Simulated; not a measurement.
Molecular dynamics on a 2×2×2 supercell (16 atoms) of CsCl (Fm-3m), relaxed with r2SCAN. Forces come from PBE in a PAW code: a Nosé-Hoover thermostat at fixed volume, 100 K, steps of 3 fs. Spin polarisation is off, nuclei are classical, and the run is far too short for thermal averages.

```yaml
crystal:
  lattice:
    - [0.0, 7.004190663, 7.004190663]
    - [7.004190663, 0.0, 7.004190663]
    - [7.004190663, 7.004190663, 0.0]
  atoms:
    - { symbol: Cs, position: [0.0, 0.0, 0.0] }
    - { symbol: Cl, position: [0.25, 0.25, 0.25] }
    - { symbol: Cs, position: [0.0, 0.0, 0.5] }
    - { symbol: Cl, position: [0.25, 0.25, 0.75] }
    - { symbol: Cs, position: [0.0, 0.5, 0.0] }
    - { symbol: Cl, position: [0.25, 0.75, 0.25] }
    - { symbol: Cs, position: [0.0, 0.5, 0.5] }
    - { symbol: Cl, position: [0.25, 0.75, 0.75] }
    - { symbol: Cs, position: [0.5, 0.0, 0.0] }
    - { symbol: Cl, position: [0.75, 0.25, 0.25] }
    - { symbol: Cs, position: [0.5, 0.0, 0.5] }
    - { symbol: Cl, position: [0.75, 0.25, 0.75] }
    - { symbol: Cs, position: [0.5, 0.5, 0.0] }
    - { symbol: Cl, position: [0.75, 0.75, 0.25] }
    - { symbol: Cs, position: [0.5, 0.5, 0.5] }
    - { symbol: Cl, position: [0.75, 0.75, 0.75] }
kpoints:
  mp_grid: { grid: [2, 2, 2] }
hamiltonian:
  xc: pbe
scf:
  occupations: { method: fermi_dirac, width: 0.02 }
md:
  ensemble: nvt_nose_hoover
  temperature: 100
  timestep: 3.0
  n_steps: 40
  initial_velocities: maxwell_boltzmann
  seed: 243
```

Run as `dft run input.yaml --threads 4 --pin off --max-ram 5529MiB --backend cpu --events-out ev --progress --plain --runs-dir out`. Wall time 2.6 min on 4 threads of Arm Neoverse V1 (shared host); peak host memory 2 GiB.

Problem. How do temperature and energy develop?

Solution. The temperature starts at 100 K, is lowest at step 29 (32 K, 87 fs) and ends at 51 K. The thermostat hasn't had time to restore it. The atoms start on their lattice sites with kinetic energy alone, so much of it first passes into potential energy. By the last step the atoms have moved 0.14 Å in the root mean square, the drift of the whole cell taken out, 0.25 Å at most.
```
step  t (fs)  T (K)  free energy F from step 0 (meV/atom)  kinetic energy (meV/atom)  largest force (eV/Å)
   0       0    100                                   0.0                       12.1                  0.00
   1       3    100                                   0.0                       12.1                  0.01
   2       6     99                                   0.1                       12.0                  0.03
   3       9     98                                   0.2                       11.9                  0.04
   4      12     97                                   0.4                       11.7                  0.06
   5      15     95                                   0.6                       11.5                  0.07
   6      18     93                                   0.8                       11.3                  0.09
   7      21     91                                   1.1                       11.0                  0.10
   8      24     88                                   1.5                       10.7                  0.11
   9      27     85                                   1.8                       10.3                  0.13
  10      30     82                                   2.2                        9.9                  0.14
  11      33     79                                   2.6                        9.5                  0.15
  12      36     75                                   3.1                        9.1                  0.16
  13      39     72                                   3.5                        8.7                  0.17
  14      42     68                                   4.0                        8.2                  0.18
  15      45     64                                   4.4                        7.8                  0.19
  16      48     61                                   4.9                        7.4                  0.20
  17      51     57                                   5.4                        6.9                  0.21
  18      54     54                                   5.8                        6.5                  0.22
  19      57     51                                   6.3                        6.1                  0.23
  20      60     47                                   6.7                        5.8                  0.24
  21      63     45                                   7.1                        5.4                  0.25
  22      66     42                                   7.5                        5.1                  0.26
  23      69     40                                   7.8                        4.8                  0.26
  24      72     38                                   8.1                        4.6                  0.27
  25      75     36                                   8.4                        4.3                  0.27
  26      78     34                                   8.6                        4.2                  0.28
  27      81     33                                   8.8                        4.0                  0.28
  28      84     33                                   9.0                        4.0                  0.28
  29      87     32                                   9.1                        3.9                  0.29
  30      90     32                                   9.1                        3.9                  0.29
  31      93     33                                   9.2                        4.0                  0.29
  32      96     34                                   9.2                        4.1                  0.28
  33      99     35                                   9.1                        4.2                  0.28
  34     102     37                                   9.0                        4.4                  0.28
  35     105     38                                   8.9                        4.6                  0.28
  36     108     41                                   8.8                        4.9                  0.27
  37     111     43                                   8.6                        5.2                  0.27
  38     114     46                                   8.5                        5.5                  0.26
  39     117     48                                   8.3                        5.9                  0.26
  40     120     51                                   8.1                        6.2                  0.25
```

Positions (Å) and forces (eV/Å) at step 40:
```
Cs  -0.096   0.067   0.085     0.139  -0.012  -0.088
Cl   3.559   3.453   3.542    -0.032   0.021  -0.046
Cs   3.527   3.524  -0.046    -0.044   0.047   0.091
Cl   7.024   6.958   3.506     0.004  -0.006   0.036
Cs   3.503  -0.063   3.615    -0.015   0.091  -0.161
Cl   7.050   3.647   6.972    -0.044  -0.129  -0.011
Cs   7.081   3.276   3.499    -0.068   0.188   0.062
Cl  10.500   7.170   7.007    -0.059  -0.098   0.022
Cs  -0.035   3.490   3.394     0.195  -0.060   0.147
Cl   3.418   7.125   6.990     0.039  -0.071   0.017
Cs   3.553   7.020   3.438    -0.027  -0.126   0.106
Cl   6.907  10.631   7.157     0.116  -0.080  -0.180
Cs   3.494   3.595   7.027    -0.050   0.082  -0.115
Cl   7.040   6.871  10.450    -0.021   0.054   0.083
Cs   6.970   7.026   6.997    -0.024   0.104  -0.044
Cl  10.610  10.485  10.437    -0.109  -0.005   0.083
```
